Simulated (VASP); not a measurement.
Here is a VASP 6.6.1 calculation.

The input INCAR:

```
PREC     = Accurate       # precision mode
ENCUT    = 520            # plane-wave cutoff, eV
EDIFF    = 1E-7           # SCF threshold, eV
ISMEAR   = 0              # smearing method
SIGMA    = 0.012          # smearing width, eV
LREAL    = F              # projectors in reciprocal space
LASPH    = T              # aspherical terms in the spheres
NELM     = 60             # most SCF steps
ALGO     = Normal         # electronic algorithm
ISIF     = 2              # what is computed and relaxed
LWAVE    = F              # write WAVECAR
LCHARG   = T              # write CHGCAR
GGA      = PE             # functional
LELF     = T              # ELF
LVHAR    = T
```

Contents of KPOINTS:

```
Automatic mesh
0
Gamma
  6 6 6
```

File POSCAR:

```
MgO2
1.0
    4.8286124700      0.0000000000      0.0000000000
    0.0000000000      4.8286124700      0.0000000000
    0.0000000000      0.0000000000      4.8286124700
Mg O
4 8
Direct
    0.0000000000      0.0000000000      0.0000000000
    0.5000000000      0.0000000000      0.5000000000
    0.5000000000      0.5000000000      0.0000000000
    0.0000000000      0.5000000000      0.5000000000
    0.5894244400      0.9105755600      0.0894244400
    0.9105755600      0.0894244400      0.5894244400
    0.0894244400      0.5894244400      0.9105755600
    0.4105755600      0.4105755600      0.4105755600
    0.5894244400      0.5894244400      0.5894244400
    0.9105755600      0.4105755600      0.0894244400
    0.0894244400      0.9105755600      0.4105755600
    0.4105755600      0.0894244400      0.9105755600
```

Potentials or basis: VASP PAW PBE potentials, release 64 (Mg, O).

The run is started by

```sh
$ cat potpaw_PBE.64/Mg/POTCAR potpaw_PBE.64/O/POTCAR > POTCAR
$ mpirun -np 1 vasp_std > vasp.out
```

(1) Estimate the pressure.

(2) Estimate the largest force.

Results:

(1) 5.3 GPa.

(2) 0.086 eV/Å.

Run time: the PBE single point behind this (12 atoms in its input) took 79 s of wall time on one MPI rank of Intel Xeon Platinum 8488C (Sapphire Rapids). The host was shared with other jobs, which can slow a run.
